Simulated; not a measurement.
The system is YbSe.

```
CELL_PARAMETERS angstrom
0.00000 2.93350 2.93350
2.93350 0.00000 2.93350
2.93350 2.93350 0.00000
ATOMIC_POSITIONS crystal
Yb 0.00000 0.00000 0.00000
Se 0.50000 0.50000 0.50000
```

Base run:

| Quantity | Value |
| --- | --- |
| Program | unnamed code |
| Functional | PBEsol |
| Potentials or basis | all-electron LAPW, scalar-relativistic |
| Cutoff | 248 eV |
| Density cutoff | 991 eV |
| Basis error allowed | 0.001 eV/atom |
| k mesh | 8 × 8 × 8 |
| Occupations | fermi-dirac, width 0.05 eV |
| Spin | collinear spin, ferromagnetic start |
| Starting moments | [1.0, 0.0] μB |
| Hubbard terms | Yb f U = 8 eV |

Its results: band gap on the k mesh 1.17 eV, indirect (least direct gap 1.90 eV); pressure -0.1 GPa; net moment 0.00 μB per cell.

Task: After a change of settings the same cell gave: band gap on the k mesh 0.37 eV, indirect (least direct gap 0.68 eV); pressure -1.1 GPa; net moment 0.00 μB per cell. Which change was it?
A. hubbard terms from Yb f U = 8 eV to Yb f U = 6 eV
B. potentials or basis from all-electron LAPW, scalar-relativistic to all-electron LAPW, non-relativistic; hubbard terms from Yb f U = 8 eV to none
C. hubbard terms from Yb f U = 8 eV to Yb f U = 4 eV

Result: C.

Caveats: the magnetic state may not be the lowest; an open f shell can end in a state above the lowest; U is the effective U less J, on atomic orbitals that reach past the spheres; spin-orbit coupling is left out, which moves the levels of the heavy elements.

Not every run made on this cell is shown here.

Timing: 9 timed runs behind this (inputs of 2 atoms) needed 26 s to 3 min of wall time each (median 39 s), on 2 threads of various AMD EPYC, Arm Neoverse and Intel Xeon processors. Launch command: `dft run input.yaml --threads 2 --pin off --max-ram 6144MiB --backend cpu --events-out ev --progress --plain --runs-dir out`. The hosts were shared, and the program was a development build.
